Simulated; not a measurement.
# CdO2 (P-3m1): relaxation of cell and atoms with revPBE

Aim: the relaxation of cell and atoms of CdO2 with revPBE.

Everything below comes from runs of the program. Logs are shortened: lines on timing, memory, paths and dates and some standing lists are left out, and cuts for length are marked.

### 1 The crystal as given

Symmetry: P-3m1, No. 164, trigonal system. Conventional cell: a = 3.476 Å, b = 3.476 Å, c = 4.148 Å, α = 90.00°, β = 90.00°, γ = 120.00°. Cd (site symmetry -3m) is surrounded by 6 O at 2.25 Å. O (site symmetry 3m) has 3 Cd at 2.25 Å as nearest neighbours.

The cell comes from a database or a generator and needn't be the stable form of this composition.

### 2 Relaxation of cell and atoms, revPBE

Contents of input.yaml:

```yaml
crystal:
  lattice:
    - [3.4762295762, 0.0, 0.0]
    - [-1.7381147881, 3.0105031223, 0.0]
    - [0.0, 0.0, 4.148076]
  atoms:
    - { symbol: Cd, position: [0.0, 0.0, 0.0] }
    - { symbol: O, position: [0.3333333333, 0.6666666667, 0.244219] }
    - { symbol: O, position: [0.6666666667, 0.3333333333, 0.755781] }
hamiltonian:
  xc: revpbe
  pseudopotentials: { kind: paw }
kpoints:
  mp_grid: { grid: [9, 9, 7] }
scf:
  occupations: { method: fermi_dirac, width: 0.05 }
output:
  forces: true
  stress: true
  eigenvalues: true
relax:
  f_tol: 0.01
  max_steps: 40
  cell: { stress_tol: 0.05 }
```

Potentials or basis: built-in PAW.

Run with:

```console
dft run input.yaml --threads 2 --pin off --max-ram 5632MiB --backend cpu --events-out ev --progress --plain --runs-dir out
```

Output:

```text
Warning: RAYON_NUM_THREADS=2 ignored (pool sized by the plan → 2); use --threads N
Engine: dft, aarch64-unknown-linux-gnu
Pseudopotentials: kind: paw
Pseudopotential: Cd, paw, valence charge 20, recommended cutoff 420 eV (normal), Cd.paw
Pseudopotential: O, paw, valence charge 6, recommended cutoff 420 eV (normal), O.paw
Functional definition: revPBE
  parameter kappa = 1.245
  parameter beta = 0.06672455060314922
  exchange = pbe_x(kappa = kappa, mu = beta*pi^2/3)
  correlation = pbe_c(beta = beta)
Crystal: 3 atoms, lattice volume = 43.410 Å³
Basis set: ecut = 420 eV, 823 PW (Γ), exchange–correlation on 48×48×60 points (8 copies of the dense FFT grid, shifted against one another)
Bands: 20, of which v1, the nominal top of the filled ones, is band 16 counted from 1 (15 counted from 0)
Symmetry: 12 space group operations
Space group: P-3m1 (ITA 164), of the structure as read, at distance tolerance 3.5e-5 Å
k-points: 69 of 567
Non-local potential: Cd, projectors of the file, l = 0: 3, l = 1: 2, l = 2: 2, l = 3: 1
Non-local potential: O, projectors of the file, l = 0: 2, l = 1: 2, l = 2: 1
PAW form: soft (Blöchl's): semilocal exchange-correlation on the pseudo side does not see the compensation charge
PAW frozen core: Cd, regenerated for the run's functional, and the local potential with it (the file was generated under x = pbe(κ = 0.804, μ = 0.2195149727645171), c = pbe(β = 0.06672455060314922))
PAW frozen core: O, regenerated for the run's functional, and the local potential with it (the file was generated under x = pbe(κ = 0.804, μ = 0.2195149727645171), c = pbe(β = 0.06672455060314922))
PAW one-centre angular grid: Cd, 590 points (default); XC on 64 Gauss nodes
PAW one-centre angular grid: O, 110 points (default); XC on 64 Gauss nodes
Initial density: superposition of atomic densities (neutral atoms: chi_scale 0, normalization atom), corrected by the library's trained network
Initial wavefunctions: pseudopotential atomic-orbital guess
Functional: x = revpbe(κ = 1.245, μ = 0.2195149727645171), c = pbe(β = 0.06672455060314922)
SCF iter   1: F=—  HF=-9392.565411 eV  |F-HF|=—  |Δ(HF+E_count)|=         —  Δρ=7.73e-3  dr2=1.57e-2  ethr=1.77e-3  ⟨swp⟩=5.9  Hψ=5943  notcnv=0
preconditioner: auto → LDOS  [metal: Δε(μ)=0.008 eV  Ē_g=13.087 eV  σ=0.050 eV  W_gap=0.04  n_scr=20 (ndim 8)  ℏωp=27.6 eV  f_vac=0.105  D(μ)=4.92/eV (n_scr^D=70)  β→1.0]
SCF iter   2: F=—  HF=-9392.564696 eV  |F-HF|=—  |Δ(HF+E_count)|=   7.14e-4  Δρ=5.08e-3  dr2=3.57e-3  ethr=4.90e-5  ⟨swp⟩=2.3  Hψ=3005  notcnv=0
SCF iter   3: F=—  HF=-9392.564176 eV  |F-HF|=—  |Δ(HF+E_count)|=   5.20e-4  Δρ=1.45e-3  dr2=8.07e-4  ethr=1.12e-5  ⟨swp⟩=3.0  Hψ=2730  notcnv=0
SCF iter   4: F=—  HF=-9392.564112 eV  |F-HF|=—  |Δ(HF+E_count)|=   6.38e-5  Δρ=6.37e-4  dr2=2.15e-4  ethr=2.52e-6  ⟨swp⟩=1.0  Hψ=1380  notcnv=0
SCF iter   5: F=—  HF=-9392.564078 eV  |F-HF|=—  |Δ(HF+E_count)|=   3.48e-5  Δρ=3.61e-4  dr2=5.25e-5  ethr=6.73e-7  ⟨swp⟩=2.0  Hψ=1637  notcnv=0
SCF iter   6: F=—  HF=-9392.564109 eV  |F-HF|=—  |Δ(HF+E_count)|=   3.11e-5  Δρ=1.06e-4  dr2=4.37e-6  ethr=1.64e-7  ⟨swp⟩=2.0  Hψ=1725  notcnv=0
SCF iter   7: F=—  HF=-9392.564109 eV  |F-HF|=—  |Δ(HF+E_count)|=   2.17e-7  Δρ=2.45e-5  dr2=1.59e-7  ethr=1.37e-8  ⟨swp⟩=2.0  Hψ=1758  notcnv=0
SCF iter   8: F=-9392.564109 eV  HF=-9392.564109 eV  |F-HF|=3.80e-9  |Δ(HF+E_count)|=   6.84e-8  Δρ=4.49e-6  dr2=1.11e-8  ethr=3.13e-10  ⟨swp⟩=5.0  Hψ=5626  notcnv=0
SCF 1 converged in 8 iterations: F = -9392.564109 eV  dr2 = 1.11e-8
relax step   1: F+E_penalty+E_count = -9392.56410862 eV  Δ(F+E_penalty+E_count) = +0.000e0 eV  max|allowed force component| = 1.376e-2 eV/Å  Δτ_max = 0.0000 Å  P = -2.529 GPa  Ω = 43.410 Å³  (8 SCF iters, dr2 threshold 1.00e-7 eV, accepted)
Crystal: 3 atoms, lattice volume = 40.502 Å³
Basis set: ecut = 420 eV, 793 PW (Γ), exchange–correlation on 48×48×60 points (8 copies of the dense FFT grid, shifted against one another)
Initial density: handed on by an earlier stage of this run
Initial wavefunctions: those handed on with the density
iter 1 solved again at ethr=1.23e-4 eV; its pass at ethr=3.10e-3 eV (dr2=3.92e-2 eV) is discarded
SCF iter   1: F=—  HF=-9392.616564 eV  |F-HF|=—  |Δ(HF+E_count)|=         —  Δρ=1.08e-2  dr2=3.88e-2  ethr=1.23e-4  ⟨swp⟩=1.0  Hψ=7629  notcnv=0
preconditioner: auto → LDOS  [metal: Δε(μ)=0.011 eV  Ē_g=13.331 eV  σ=0.050 eV  W_gap=0.06  n_scr=8 (ndim 8)  ℏωp=28.6 eV  f_vac=0.053  D(μ)=3.50/eV (n_scr^D=40)  β→1.0]
SCF iter   2: F=—  HF=-9392.609228 eV  |F-HF|=—  |Δ(HF+E_count)|=   7.34e-3  Δρ=5.62e-3  dr2=7.70e-3  ethr=1.21e-4  ⟨swp⟩=2.0  Hψ=2001  notcnv=0
SCF iter   3: F=—  HF=-9392.607827 eV  |F-HF|=—  |Δ(HF+E_count)|=   1.40e-3  Δρ=2.43e-3  dr2=2.84e-3  ethr=2.41e-5  ⟨swp⟩=2.8  Hψ=2292  notcnv=0
SCF iter   4: F=—  HF=-9392.607209 eV  |F-HF|=—  |Δ(HF+E_count)|=   6.17e-4  Δρ=7.29e-4  dr2=1.87e-4  ethr=8.89e-6  ⟨swp⟩=2.0  Hψ=1494  notcnv=0
[... 66 lines left out ...]
SCF iter   1: F=—  HF=-9392.609979 eV  |F-HF|=—  |Δ(HF+E_count)|=         —  Δρ=8.72e-4  dr2=2.77e-4  ethr=1.13e-6  ⟨swp⟩=2.0  Hψ=7353  notcnv=0
preconditioner: auto → LDOS  [metal: Δε(μ)=0.014 eV  Ē_g=13.308 eV  σ=0.050 eV  W_gap=0.07  n_scr=8 (ndim 8)  ℏωp=29.0 eV  f_vac=0.042  D(μ)=3.13/eV (n_scr^D=28)  β→1.0]
SCF iter   2: F=—  HF=-9392.609966 eV  |F-HF|=—  |Δ(HF+E_count)|=   1.24e-5  Δρ=4.18e-4  dr2=4.80e-5  ethr=8.66e-7  ⟨swp⟩=2.0  Hψ=1729  notcnv=0
SCF iter   3: F=—  HF=-9392.609956 eV  |F-HF|=—  |Δ(HF+E_count)|=   1.05e-5  Δρ=1.96e-4  dr2=1.62e-5  ethr=1.50e-7  ⟨swp⟩=2.0  Hψ=2185  notcnv=0
SCF iter   4: F=—  HF=-9392.609952 eV  |F-HF|=—  |Δ(HF+E_count)|=   4.05e-6  Δρ=5.19e-5  dr2=8.97e-7  ethr=5.06e-8  ⟨swp⟩=2.0  Hψ=1695  notcnv=0
SCF iter   5: F=-9392.609952 eV  HF=-9392.609952 eV  |F-HF|=2.64e-8  |Δ(HF+E_count)|=   1.29e-7  Δρ=1.21e-5  dr2=4.31e-8  ethr=9.37e-10  ⟨swp⟩=5.0  Hψ=5657  notcnv=0
SCF 8 converged in 5 iterations: F = -9392.609952 eV  dr2 = 4.31e-8
relax step   8: F+E_penalty+E_count = -9392.60995170 eV  Δ(F+E_penalty+E_count) = -1.386e-3 eV  max|allowed force component| = 6.395e-4 eV/Å  Δτ_max = 0.0058 Å  P = +0.001 GPa  Ω = 39.365 Å³  energy of the carried Pulay correction = +1.002e-3 eV  (5 SCF iters, dr2 threshold 3.00e-7 eV, accepted)
iter 1 solved again at ethr=5.64e-8 eV; its pass at ethr=3.10e-3 eV (dr2=1.81e-5 eV) is discarded
SCF iter   1: F=—  HF=-9392.608997 eV  |F-HF|=—  |Δ(HF+E_count)|=         —  Δρ=6.04e-5  dr2=2.82e-7  ethr=5.64e-8  ⟨swp⟩=3.0  Hψ=9348  notcnv=0
preconditioner: auto → LDOS  [metal: Δε(μ)=0.014 eV  Ē_g=13.305 eV  σ=0.050 eV  W_gap=0.07  n_scr=8 (ndim 8)  ℏωp=29.0 eV  f_vac=0.042  D(μ)=3.13/eV (n_scr^D=28)  β→1.0]
SCF iter   2: F=—  HF=-9392.609042 eV  |F-HF|=—  |Δ(HF+E_count)|=   4.54e-5  Δρ=1.83e-5  dr2=5.95e-8  ethr=8.81e-10  ⟨swp⟩=2.0  Hψ=2229  notcnv=0
SCF iter   3: F=—  HF=-9392.609042 eV  |F-HF|=—  |Δ(HF+E_count)|=   1.08e-8  Δρ=3.27e-6  dr2=1.81e-9  ethr=1.86e-10  ⟨swp⟩=2.0  Hψ=2217  notcnv=0
SCF iter   4: F=—  HF=-9392.609042 eV  |F-HF|=—  |Δ(HF+E_count)|=  2.73e-11  Δρ=9.77e-7  dr2=2.47e-10  ethr=5.66e-12  ⟨swp⟩=2.0  Hψ=2480  notcnv=0
SCF iter   5: F=—  HF=-9392.609042 eV  |F-HF|=—  |Δ(HF+E_count)|=  2.91e-11  Δρ=4.28e-7  dr2=5.46e-11  ethr=1.00e-12  ⟨swp⟩=2.0  Hψ=2075  notcnv=0
SCF iter   6: F=-9392.609042 eV  HF=-9392.609042 eV  |F-HF|=3.64e-12  |Δ(HF+E_count)|=  9.09e-12  Δρ=1.33e-7  dr2=6.23e-12  ethr=1.00e-12  ⟨swp⟩=5.0  Hψ=5183  notcnv=0
SCF 9 converged in 6 iterations: F = -9392.609042 eV  dr2 = 6.23e-12
relax step   9: F+E_penalty+E_count = -9392.60904208 eV  Δ(F+E_penalty+E_count) = +9.096e-4 eV  max|allowed force component| = 7.881e-4 eV/Å  Δτ_max = 0.0000 Å  P = -0.026 GPa  Ω = 39.365 Å³  stress off target by 4.98e-2 GPa  SCF on the basis re-selected at this cell (its energy is not comparable with the rows above)  (6 SCF iters)
basis re-selected at this cell: Δ(F+E_penalty+E_count) = +9.096e-4 eV, ΔP = -0.027 GPa vs the last step (what re-selecting the basis moved, of the pressure what is left beyond the Pulay correction that the steps carried, after the strain that the cell walked since its last selection, with what the two solves' SCF thresholds leave and, on support functions, any second-order correction that the steps lacked; it is no measure of the basis error at this ecutwfc). This SCF's stress stands 4.98e-2 GPa from its target on what of the cell is left free (relax.cell.stress_tol is 5.00e-2 GPa) and its largest allowed force component is 7.88e-4 eV/Å (relax.f_tol is 1.00e-2 eV/Å): within both
SCF converged after 6 iterations
Free energy (F): -9392.609042 eV
Harris-Foulkes:  -9392.609042 eV  (|F-HF|=3.64e-12)
Internal energy: -9392.581642 eV  (E = F + TS)
E sigma→0 (E₀):  -9392.595342 eV
Entropy (-TS):   -0.027400 eV (-9.133 meV/atom)
Fermi energy:    8.000813 eV
--- Per-component energies (eV) ---
  E_band       = -465.756996
  E_kinetic    = 844.864034
  E_local      = -3895.971015  (includes V_loc(G=0)·N_el)
  E_nonlocal   = 129.502365
  E_hartree    = 1734.057013
  E_xc         = -321.679094
  E_vxc        = -405.537570  (∫ρ·V_xc dr)
  E_paw        = -4404.472912  (= ΣΔE_a)
  E_vpaw       = -606.733470  (= ΣTr[D̂ρ^β])
  E_aug_tail   = 0.004562  (compensation charges beyond the density's cutoff)
  E_ewald      = -3478.775166
  E_core_change = -0.111428  (= ΣΔE_core)
  E_smearing   = -0.027400  (= −TS)
  E_closure    = -0.000000  (closes the sum)
  Σ components = -9392.609042   (vs F -9392.609042, Δ=0.00e0)
--- Forces (eV/Å), atoms counted from 1 ---
  atom   1  Cd     0.00000000     0.00000000     0.00000000
  atom   2  O     -0.00000000    -0.00000000     0.00078808
  atom   3  O      0.00000000     0.00000000    -0.00078808
  max |Σ_I F_I| component: 1.16e-18 eV/Å
--- Stress (GPa, compression-positive) ---
       -0.014172       0.000000       0.000000
       -0.000000      -0.014172      -0.000000
        0.000000      -0.000000      -0.049807
  P = ⅓ Tr σ = -0.0261 GPa (-0.261 kbar)
--- Band table (eV; the first three rows and the last of 69) ---
  k-point 0: bands = ["-92.5896", "-53.6621", "-53.6475", "-53.6475", "-9.5815", "-7.8278", "0.6593", "0.6593", "0.9158", "1.6514", "1.6514", "5.6883", "7.0511", "7.0511", "7.7093", "7.7093", "8.0745", "11.3878", "17.0499", "21.8371"]
  k-point 1: bands = ["-92.5896", "-53.6622", "-53.6474", "-53.6474", "-9.5034", "-7.9230", "0.6667", "0.6667", "0.9923", "1.6423", "1.6423", "5.6881", "6.9244", "6.9244", "7.7013", "7.8534", "7.8534", "11.8398", "16.9188", "21.8640"]
  k-point 2: bands = ["-92.5896", "-53.6626", "-53.6474", "-53.6474", "-9.2819", "-8.1827", "0.6829", "0.6829", "1.1741", "1.6228", "1.6228", "5.7256", "6.7272", "6.7272", "6.9790", "8.0879", "8.0879", "12.8213", "16.3768", "21.9541"]
  k-point 68: bands = ["-92.5892", "-53.6619", "-53.6530", "-53.6530", "-8.5430", "-8.5430", "1.2102", "1.2102", "1.7079", "1.7079", "1.7283", "4.7149", "5.1634", "5.1634", "5.6307", "8.4365", "8.4365", "16.2031", "17.5626", "19.7478"]
--- Relaxed structure (7 steps of the walk, 7 accepted, 2 SCFs on fresh bases) ---
  F+E_penalty+E_count = -9392.60904208 eV   max|allowed force component| = 7.881e-4 eV/Å   (the final SCF, on the basis selected at the relaxed cell)
  cell:  # Å, volume = 39.3654 Å³
    - [3.446282734088243, 2.520093638970534e-34, -2.211916322640363e-17]
    - [-1.7231413670441216, 2.98456839634411, 1.1059581613201811e-17]
    - [-2.6394105483960418e-17, -6.251081175250459e-33, 3.8272051788909107]
  atoms:
    - { symbol: Cd, position: [-1.4907794728696027e-34, 1.3583302648334133e-34, 6.272993103224749e-19] }
    - { symbol: O, position: [0.33333333333333337, 0.6666666666666667, 0.26860769980379195] }
    - { symbol: O, position: [0.6666666666666666, 0.33333333333333337, 0.7313923001962078] }
```

Run time: 13 s. Hardware: 2 threads of Arm Neoverse V2, shared host; peak memory 0.37 GiB.

Results:

- Free energy: -9392.6090 eV
- Relaxed volume: 13.12 Å³/atom
- Relaxed cell: a = 3.446 Å, b = 3.446 Å, c = 3.827 Å, α = 90.00°, β = 90.00°, γ = 120.00°
- Space group after relaxing (to 0.05 Å): P-3m1 (No. 164)
- Energy gained by relaxing: 15.0 meV/atom
- Ionic steps: 9
- Pressure after relaxing: 0.0 GPa
- Band gap on the k mesh: none (metal or under the smearing width)

Step by step:
```tsv
step	energy change (eV)	largest force (eV/Å)	volume (Å³)
1	0.0000	0.0138	43.41
2	-0.0431	0.0505	40.50
3	-0.0504	0.0253	38.59
4	-0.0510	0.0181	39.76
5	-0.0515	0.0064	39.66
6	-0.0516	0.0002	39.65
7	-0.0445	0.0007	39.65
8	-0.0458	0.0006	39.37
9	-0.0449	0.0008	39.37
```

Final structure:
```cif
data_structure
_symmetry_space_group_name_H-M 'P 1'
_symmetry_Int_Tables_number 1
_cell_length_a 3.4463
_cell_length_b 3.4463
_cell_length_c 3.8272
_cell_angle_alpha 90.000
_cell_angle_beta 90.000
_cell_angle_gamma 120.000
_cell_volume 39.37
loop_
_atom_site_label
_atom_site_type_symbol
_atom_site_fract_x
_atom_site_fract_y
_atom_site_fract_z
_atom_site_occupancy
Cd1 Cd 0.00000 0.00000 0.00000 1
O1 O 0.33333 0.66667 0.26861 1
O2 O 0.66667 0.33333 0.73139 1
```

Caveat: the plane-wave basis is chosen anew once the cell has moved, so the energies of steps on either side of that aren't comparable; the pressure holds a Pulay correction of +0.6 GPa for the finite cutoff; the PAW data sets come from PBE, with cores solved anew for the run's functional, which leaves a small shift of forces and pressure.
